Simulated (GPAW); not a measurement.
# Cd2SeS (P3m1) in GPAW: band structure with r2SCAN

Aim: the band structure of Cd2SeS with r2SCAN.

Everything below comes from runs of GPAW 26.7.0. Logs are shortened: lines on timing, memory, paths and dates and some standing lists are left out, and cuts for length are marked. The log counts tension as positive stress, the text compression.

**1. Starting point**

Symmetry: P3m1, No. 156, trigonal system. Conventional cell: a = 4.298 Å, b = 4.298 Å, c = 7.008 Å, α = 90.00°, β = 90.00°, γ = 120.00°. Around Cd (site symmetry 3m) lie 3 S at 2.60 Å and 1 Se at 2.69 Å. Cd (site symmetry 3m) has 1 S at 2.58 Å and 3 Se at 2.66 Å as nearest neighbours. Around Se (site symmetry 3m) lie 4 Cd at 2.66 to 2.69 Å. S (site symmetry 3m) has 4 Cd at 2.58 to 2.60 Å as nearest neighbours.

The cell comes from a database or a generator and needn't be the stable form of this composition.

**2. Band structure, r2SCAN**

run.py reads:

```python
from ase import Atoms
from ase.dft.bandgap import bandgap
from ase.io import write
from ase.units import GPa
from gpaw import GPAW, PW

atoms = Atoms(['Cd', 'Cd', 'Se', 'S'],
              cell=[[4.2976524075, 0.0, 0.0],
                    [-2.1488262038, 3.7218761616, 0.0],
                    [0.0, 0.0, 7.0078730001]],
              scaled_positions=[[0.3333333333, 0.6666666667, 0.009644],
                                [0.0, 0.0, 0.490227],
                                [0.3333333333, 0.6666666667, 0.625746],
                                [0.0, 0.0, 0.122382]],
              pbc=True)

calc = GPAW(mode=PW(600),
            xc='MGGA_X_R2SCAN+MGGA_C_R2SCAN',
            kpts={'size': (6, 6, 3), 'gamma': True},
            occupations={'name': 'fermi-dirac', 'width': 0.05},
            nbands=31,
            convergence={'density': 1e-05, 'energy': 1e-05},
            maxiter=150,
            txt='gpaw.txt')
atoms.calc = calc
energy = atoms.get_potential_energy()
forces = atoms.get_forces()
stress = atoms.get_stress()
calc.write('gs.gpw')
write('result.traj', atoms)
print(f'Energy: {energy:.6f} eV')
print('Forces (eV/A):')
print(forces.round(4))
print('Stress (GPa):', (stress / GPa).round(3))
print('Fermi level:', round(calc.get_fermi_level(), 4), 'eV')
print(f'Gap: {bandgap(calc)[0]:.4f} eV, direct: {bandgap(calc, direct=True)[0]:.4f} eV')

path = atoms.cell.bandpath('GMKGALHA,LM,KH', npoints=80, eps=1e-4)
bs_calc = calc.fixed_density(kpts=path, symmetry='off', nbands=52,
                             convergence={'bands': 'CBM+6.0', 'eigenstates': 1e-6}, txt='bands.txt')
bs = bs_calc.band_structure()
bs.write('bs.json')
print(f'Gap on the path: {bandgap(bs_calc)[0]:.4f} eV')
```

Potentials or basis: GPAW PAW data sets (gpaw-data 1.2.1), pw.

Command:

```sh
> OMP_NUM_THREADS=1 python run.py
```

gpaw.txt:

```text
__  _  _
 | _ |_)|_||  |
 |__||  | ||/\| - 26.7.0

Input parameters:
  mode=PW(ecut=600.0),
  convergence={'density': 1e-05, 'energy': 1e-05},
  kpts=MonkhorstPack(size=(6, 6, 3), gamma=True),
  maxiter=150,
  nbands=31,
  occupations=Occupations(name='fermi-dirac', width=0.05),
  xc=XC(name='MGGA_X_R2SCAN+MGGA_C_R2SCAN')

Diagonalizing LCAO Hamiltonian
Converting LCAO to pw mode

         Se

       Cd

       S Cd

Atoms  # Å, Bohr magnetons
|   | symbol |         x |        y |        z |    initial magnetic moments |
|---|--------|-----------|----------|----------|-----------------------------|
| 0 |     Cd | -0.000000 | 2.481251 | 0.067584 | ( 0.0000,  0.0000,  0.0000) |
| 1 |     Cd |  0.000000 | 0.000000 | 3.435449 | ( 0.0000,  0.0000,  0.0000) |
| 2 |     Se | -0.000000 | 2.481251 | 4.385148 | ( 0.0000,  0.0000,  0.0000) |
| 3 |      S |  0.000000 | 0.000000 | 0.857638 | ( 0.0000,  0.0000,  0.0000) |

Unit cell  # Å
| periodic |         x |        y |        z |  lengths |     angles |
|----------|-----------|----------|----------|----------|------------|
|      yes |  4.297652 | 0.000000 | 0.000000 | 4.297652 |  90.000000 |
|      yes | -2.148826 | 3.721876 | 0.000000 | 4.297652 |  90.000000 |
|      yes |  0.000000 | 0.000000 | 7.007873 | 7.007873 | 120.000000 |

Number of symmetries: 6
Symmetry operations  # r_c * U_cc + t_c -> r_c
|   | kind |            matrix            |
|---|------|------------------------------|
| 0 |  σ   |  1, 1, 0,  0,-1, 0,  0, 0, 1 |
| 1 |  E   |  1, 0, 0,  0, 1, 0,  0, 0, 1 |
| 2 |  C3  |  0, 1, 0, -1,-1, 0,  0, 0, 1 |
| 3 |  σ   |  0,-1, 0, -1, 0, 0,  0, 0, 1 |
| 4 |  σ   | -1, 0, 0,  1, 1, 0,  0, 0, 1 |
| 5 |  C3  | -1,-1, 0,  1, 0, 0,  0, 0, 1 |

BZ-sampling:
  Number of BZ points: 108
  Number of IBZ points: 17

  Monkhorst-Pack size: [6, 6, 3]
  Monkhorst-Pack shift: [0.08333333333333333, 0.08333333333333333, 0.0]

K-points  # in reciprocal-cell coordinates
|     |                                coordinates |     weight |
|-----|--------------------------------------------|------------|
|   0 | (  0.00000000,   0.00000000,   0.00000000) | 0.00925926 |
|   1 | (  0.00000000,   0.00000000,   0.33333333) | 0.01851852 |
|   2 | (  0.16666667,   0.00000000,  -0.33333333) | 0.05555556 |
|   3 | (  0.16666667,   0.00000000,   0.00000000) | 0.05555556 |
|   4 | (  0.16666667,   0.00000000,   0.33333333) | 0.05555556 |
|   5 | (  0.33333333,  -0.16666667,   0.00000000) | 0.05555556 |
|   6 | (  0.33333333,  -0.16666667,   0.33333333) | 0.11111111 |
|   7 | (  0.33333333,   0.00000000,  -0.33333333) | 0.05555556 |
|   8 | (  0.33333333,   0.00000000,   0.00000000) | 0.05555556 |
|   9 | (  0.33333333,   0.00000000,   0.33333333) | 0.05555556 |
| ... |                                            |            |
|  16 | (  0.50000000,   0.50000000,   0.33333333) | 0.05555556 |

Plane wave coefficients: 3789
Cutoff: 600.0 eV

Spin-components: 1 (collinear spins)
Bands:           31
Projectors:      22
Spin-degeneracy: 2
Datatype:        complex128

Parallelization:
  kpt:    1
  domain: 1
  band:   1

Density:
  Valence electrons: 36.0
  Components: 1
  Grid points: [25 25 40]
  Charge: 0.0  # |e|

Potential:
  Grid points: [25 25 40]

species:
  Cd:
    name:    Cadmium
    Z:       48.0
    valence: 12
    core:    36
    charge:  0.0  # [|e|]
    compensation charges:
      type: gauss
      rc: 0.38  # [Å]
      lmax: 2
    cutoffs:
      filter: 2.12  # [Å]
      core: 2.62  # [Å]
    projectors
    | kind |    occ | energy [eV] | rcut [Å] |
    |------|--------|-------------|----------|
    |   5s |  2.000 |      -5.655 |    1.191 |
    |   5p |  0.000 |      -1.186 |    1.228 |
    |   4d | 10.000 |     -11.739 |    1.164 |
    |    s |        |      21.556 |    1.191 |
    |    p |        |      26.026 |    1.228 |
    |    d |        |      15.473 |    1.164 |

    Using partial waves for Cd as LCAO basis

  Se:
    name:    Selenium
    Z:       34.0
    valence: 6
    core:    28
    charge:  0.0  # [|e|]
    compensation charges:
      type: gauss
      rc: 0.27  # [Å]
      lmax: 2
    cutoffs:
      filter: 1.77  # [Å]
      core: 2.67  # [Å]
    projectors
    | kind |    occ | energy [eV] | rcut [Å] |
    |------|--------|-------------|----------|
    |   4s |  2.000 |     -17.277 |    0.847 |
    |   4p |  4.000 |      -6.512 |    1.005 |
    |    s |        |       9.935 |    0.847 |
    |    p |        |      20.699 |    1.005 |
    |    d |        |       0.000 |    0.847 |

    Using partial waves for Se as LCAO basis

  S:
    name:    Sulfur
    Z:       16.0
    valence: 6
    core:    10
    charge:  0.0  # [|e|]
    compensation charges:
      type: gauss
      rc: 0.24  # [Å]
      lmax: 2
    cutoffs:
      filter: 1.77  # [Å]
      core: 1.66  # [Å]
    projectors
    | kind |    occ | energy [eV] | rcut [Å] |
    |------|--------|-------------|----------|
    |   3s |  2.000 |     -17.254 |    0.974 |
    |   3p |  4.000 |      -7.008 |    0.979 |
    |    s |        |       9.957 |    0.974 |
    |    p |        |      20.203 |    0.979 |
    |    d |        |       0.000 |    0.900 |

    Using partial waves for S as LCAO basis

Reference energy: -381307.388701  # eV

eigensolver:
  PPCG
  Converge bands: occupied
  niter=2

density mixing:
  MSR1-Mixer
  Pratt-step length: 0.05
  Maximum mixing coefficient: 0.75
  Old densities: 10
  SVD Regularization: 0.005
  Good broyden scale: 1.0
  Trust region scale: 1.0
  Backstep threshold: 4.0
  History deletion threshold: 6.0
  Fourier metric: weight=20.0, sigma=0.015

occupation numbers:
  Fermi-Dirac:
    width: 0.0500  # eV

poisson solver:
  ecut: 4800.0  # eV

xc functional:
  name: MGGA_X_R2SCAN+MGGA_C_R2SCAN with 2 nearest neighbor stencil

convergence criteria:
- Maximum integral of absolute [dens]ity change: 1e-05 electrons / valence electron
- Maximum [total energy] change in last 3 cyles: 1e-05 eV / valence electron
- Maximum integral of absolute [eigenst]ate change: 4e-08 eV^2 / valence electron
maximum number of iterations: 150

SCF iterations
|iter     | |      energy | eigst |  dens |
|---------|-|-------------|-------|-------|
|iter:   1| |  -58.402426 | -0.48 |       |
|iter:   2| |  -53.727495 | -1.21 | -1.18 |
|iter:   3| | -157.704997 | -0.10 | -1.15 |
|iter:   4| |  -54.722762 | +0.42 | -0.05 |
|iter:   5| |  -53.331562 | -1.31 | -1.18 |
|iter:   6| |  -53.293455 | -2.62 | -1.72 |
|iter:   7| |  -53.298285 | -3.49 | -2.12 |
|iter:   8| |  -53.297895 | -4.37 | -2.76 |
|iter:   9| |  -53.297915 | -5.77 | -3.25 |
|iter:  10| |  -53.297923c| -6.56 | -3.64 |
|iter:  11| |  -53.297924c| -7.37 | -4.13 |
|iter:  12| |  -53.297924c| -7.66c| -4.80 |
|iter:  13| |  -53.297924c| -8.21c| -5.36c|

Converged in 13 steps
Energy contributions relative to reference atoms: (reference = -381307.388701)

Energy contributions:
  Kinetic:          47.113205
  Coulomb:         -42.682368
  Zero:             -0.086866
  External:          0.000000
  Xc:              -57.641894
  Entropy:          -0.000000
  Spinorbit:         0.000000
  ----------------------------
  Free energy:     -53.297924
  Extrapolated:    -53.297924

dipole moment: (-16.395961, -22.611410, -24.246339)  # |e|*Ang

Fermi level: 3.427
Eigenvalues  # (at kpt = [0.000, 0.000, 0.000])
| band index |      eig [eV] | occ [0-2] |
|------------|---------------|-----------|
|          0 |        -9.880 |     2.000 |
|        ... |               |           |
|         10 |        -4.667 |     2.000 |
|         11 |        -4.422 |     2.000 |
|         12 |        -1.366 |     2.000 |
|         13 |         1.948 |     2.000 |
|         14 |         1.948 |     2.000 |
|         15 |         2.677 |     2.000 |
[... 8 lines left out ...]
|         24 |        10.508 |     0.000 |
|         25 |        10.640 |     0.000 |
|        ... |               |           |
|         30 |        14.459 |     0.000 |

Gap: 1.122 eV
Transition (v -> c):
  (s=0, k=0, n=17, [0.00, 0.00, 0.00]) -> (s=0, k=0, n=18, [0.00, 0.00, 0.00])
No difference between direct/indirect transitions

Forces  # eV/Ang
|        x |        y |        z |
|----------|----------|----------|
| -0.00000 |  0.00000 |  0.02044 |  # Cd   0
|  0.00000 |  0.00000 | -0.02065 |  # Cd   1
|  0.00000 | -0.00000 |  0.00960 |  # Se   2
|  0.00000 |  0.00000 | -0.00617 |  # S    3

Stress tensor  # eV/Ang^3
|         x |        y |         z |
|-----------|----------|-----------|
|  0.011472 | 0.000000 | -0.000000 |
|  0.000000 | 0.011472 |  0.000000 |
| -0.000000 | 0.000000 |  0.011682 |

# Writing to gs.gpw (mode='')
```

bands.txt:

```text
Diagonalizing LCAO Hamiltonian
Converting LCAO to pw mode
convergence criteria:
- Maximum integral of absolute [eigenst]ate change: 1e-06 eV^2 / valence electron
maximum number of iterations: 150

SCF iterations
|iter     | |      energy | eigst |  dens |
|---------|-|-------------|-------|-------|
[... 86 lines left out ...]
         [0.5       , 0.        , 0.08333333],
         [0.5       , 0.        , 0.        ],
         [0.33333333, 0.33333333, 0.        ],
         [0.33333333, 0.33333333, 0.08333333],
         [0.33333333, 0.33333333, 0.16666667],
         [0.33333333, 0.33333333, 0.25      ],
         [0.33333333, 0.33333333, 0.33333333],
         [0.33333333, 0.33333333, 0.41666667],
         [0.33333333, 0.33333333, 0.5       ]])),
  maxiter=150,
  nbands=52,
  occupations=Occupations(name='fermi-dirac', width=0.05),
  symmetry=Symmetry(point_group=False, time_reversal=False),
  xc=XC(name='MGGA_X_R2SCAN+MGGA_C_R2SCAN')
```

It took 7.3 min on 1 thread of Arm Neoverse V2, shared host; peak memory 0.73 GiB.

What came out:

```
Free energy             : -53.2979 eV
Pressure                : -1.8 GPa
Largest force           : 0.021 eV/Å
Band gap on the k mesh  : 1.12 eV, direct
Band gap along the path : 1.12 eV, direct
```

Forces in eV/Å, atoms in the order of the input:
```
Cd   0.000  0.000  0.020
Cd   0.000  0.000 -0.021
Se   0.000  0.000  0.010
S    0.000  0.000 -0.006
```

Levels at the corners of the path, in eV from the valence-band top:
```csv
point,band 14,band 15,band 16,band 17,band 18,band 19,band 20,band 21,band 22,band 23
Γ,-0.90,-0.90,-0.17,0.00,0.00,1.12,2.80,6.54,6.54,6.86
M,-3.46,-2.57,-1.88,-1.31,-0.74,3.61,3.89,5.14,6.39,7.08
K,-3.55,-2.98,-1.91,-1.74,-1.62,4.69,4.84,5.25,7.16,7.46
Γ,-0.90,-0.90,-0.17,0.00,0.00,1.12,2.80,6.54,6.54,6.86
A,-2.44,-0.74,-0.74,-0.18,-0.18,2.66,2.97,6.01,6.50,6.83
L,-3.96,-1.59,-1.47,-1.23,-1.10,3.42,3.47,5.27,5.50,7.68
H,-3.84,-2.52,-2.20,-1.26,-1.02,4.29,4.32,5.92,6.18,6.34
A,-2.44,-0.74,-0.74,-0.18,-0.18,2.66,2.97,6.01,6.50,6.83
L,-3.96,-1.59,-1.47,-1.23,-1.10,3.42,3.47,5.27,5.50,7.68
M,-3.46,-2.57,-1.88,-1.31,-0.74,3.61,3.89,5.14,6.39,7.08
K,-3.55,-2.98,-1.91,-1.74,-1.62,4.69,4.84,5.25,7.16,7.46
H,-3.84,-2.52,-2.20,-1.26,-1.02,4.29,4.32,5.92,6.18,6.34
```

Caveat: the PAW data sets were made with another functional, which shifts forces and pressure a little.
